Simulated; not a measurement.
## Where the states of SrSnO3 lie

```cif
data_structure
_symmetry_space_group_name_H-M 'Pm-3m'
_symmetry_Int_Tables_number 221
_cell_length_a 4.0254
_cell_length_b 4.0254
_cell_length_c 4.0254
_cell_angle_alpha 90.000
_cell_angle_beta 90.000
_cell_angle_gamma 90.000
_cell_volume 65.23
loop_
_atom_site_label
_atom_site_type_symbol
_atom_site_symmetry_multiplicity
_atom_site_Wyckoff_symbol
_atom_site_fract_x
_atom_site_fract_y
_atom_site_fract_z
_atom_site_occupancy
Sr1 Sr 1 b 0.50000 0.50000 0.50000 1
Sn1 Sn 1 a 0.00000 0.00000 0.00000 1
O1 O 3 d 0.50000 0.00000 0.00000 1
```

The runs use the primitive cell with vectors (4.025, 0.000, 0.000), (0.000, 4.025, 0.000), (0.000, 0.000, 4.025) Å, to which the k mesh refers.

The geometry is COD entry 1538368, unchecked; take it as a test cell. It is an old determination, and later ones may differ.

No spin–orbit coupling, which matters for the heavy atoms here.

The calculation used DFT, PBE, all-electron LAPW, scalar-relativistic.

The runs use a Γ-centred 6×6×6 k mesh, Fermi–Dirac smearing of 0.01 eV, basis error target 1 meV/atom, no spin polarisation.

States per eV and cell, averaged over 0.6 eV, from -8.9 to 5.9 eV, with energies (bin centres) from the valence-band top; empty bins are left out. The partial columns, the largest 5 alone, are projections on Löwdin-orthogonalised atomic shells (those that the program's projection atoms carry: the occupied ones and, for some elements, an empty d or f shell; other empty shells have no column), summed over atoms of an element. Weights on diffuse s and p shells depend on that basis and aren't pure angular character.

```csv
E (eV),total,O 2p,Sn 5p,Sn 5s,O 2s,Sr 5s
-8.7,0.15,0.09,0.00,0.06,0.00,0.00
-8.1,0.30,0.17,0.01,0.10,0.01,0.00
-7.5,0.52,0.30,0.03,0.15,0.03,0.00
-6.9,0.82,0.49,0.05,0.22,0.06,0.00
-6.3,0.81,0.50,0.08,0.17,0.05,0.00
-5.7,0.55,0.36,0.08,0.08,0.02,0.00
-5.1,0.63,0.45,0.15,0.01,0.00,0.00
-4.5,1.39,1.02,0.32,0.01,0.02,0.00
-3.9,1.27,0.94,0.23,0.02,0.04,0.00
-3.3,2.32,1.83,0.20,0.03,0.07,0.11
-2.7,2.98,2.50,0.12,0.01,0.09,0.13
-2.1,4.12,3.66,0.13,0.01,0.08,0.03
-1.5,4.77,4.47,0.05,0.01,0.03,0.00
-0.9,6.86,6.58,0.04,0.00,0.02,0.00
-0.3,2.50,2.44,0.01,0.00,0.00,0.00
2.1,0.01,0.00,0.00,0.00,0.00,0.00
2.7,0.05,0.01,0.00,0.03,0.01,0.00
3.3,0.12,0.02,0.01,0.06,0.03,0.00
3.9,0.17,0.04,0.01,0.08,0.03,0.00
4.5,0.25,0.06,0.02,0.12,0.04,0.00
5.1,0.43,0.11,0.04,0.20,0.07,0.00
5.7,1.04,0.19,0.12,0.32,0.11,0.01
```

Q: Which of the resolved shells contributes most in the top eV of the valence band?

A: O 2p, with 97 % of all states there; Sn 5p follows with 0 %.

Timing: the run behind this (5 atoms in its input) took 56 s of wall time on 2 threads (processor not recorded). The program was a development build.
